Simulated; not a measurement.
Write the native input for the program that does the following.

| Item | Value |
| --- | --- |
| Task | single point |
| Functional | PBE |
| Potentials or basis | built-in PAW |
| Cutoff | 420 eV (not typed: the program's choice for these potentials) |
| k mesh | 9 × 9 × 3 |
| Occupations | fermi-dirac, width 0.05 eV |
| Spin | collinear spin, ferromagnetic start |
| Starting moments | [0.0, 0.0, 3.0] μB |

Slab: CrSe2, a slab with vacuum.

```
Se Cr
1.0
     2.99617   -1.72889    0.00000
     2.99617    1.72889    0.00000
    -0.95370    0.00000   11.73764
Se Cr
2 1
Direct
  0.30541 0.32039 0.87176
  0.68085 0.69669 0.12448
  0.00599 0.99906 0.00026
```

The cell isn't the ideal one: atoms moved at random, drawn with an rms of 0.05 Å.

The input as run:

input.yaml

```yaml
crystal:
  lattice:
    - [2.9961682516, -1.72888699, 0.0]
    - [2.9961682516, 1.72888699, 0.0]
    - [-0.9536958509, 0.0, 11.7376397644]
  atoms:
    - { symbol: Se, position: [0.305407, 0.32039, 0.871759] }
    - { symbol: Se, position: [0.680847, 0.696687, 0.124476] }
    - { symbol: Cr, position: [0.00599, -0.00094, 0.000262], spin: 3.0 }
hamiltonian:
  xc: pbe
  pseudopotentials: { kind: paw }
magnetization:
  spin_polarized: true
kpoints:
  mp_grid: { grid: [9, 9, 3] }
scf:
  occupations: { method: fermi_dirac, width: 0.05 }
output:
  forces: true
  stress: true
  eigenvalues: true
```

Potentials or basis: built-in PAW.

Run with:

```sh
$ dft run input.yaml --threads 2 --pin off --max-ram 5632MiB --backend cpu --events-out ev --progress --plain --runs-dir out
```

Results of the run:

```yaml
Largest_force: 0.283 eV/Å
Band_gap_on_the_k_mesh: none (metal or under the smearing width)
Net_moment: 2.19 μB per cell
Absolute_moment: 3.08 μB per cell
Site_moments: Se -0.16, -0.14; Cr +2.35 μB
```

Caveat: only a ferromagnetic start was run, and an antiferromagnetic order may lie lower in energy.

It took 41 s on 2 threads of Intel(R) Xeon(R) Platinum 8175M CPU @ 2.50GHz (Skylake/Cascade Lake), on a shared host, peak memory 0.91 GiB.
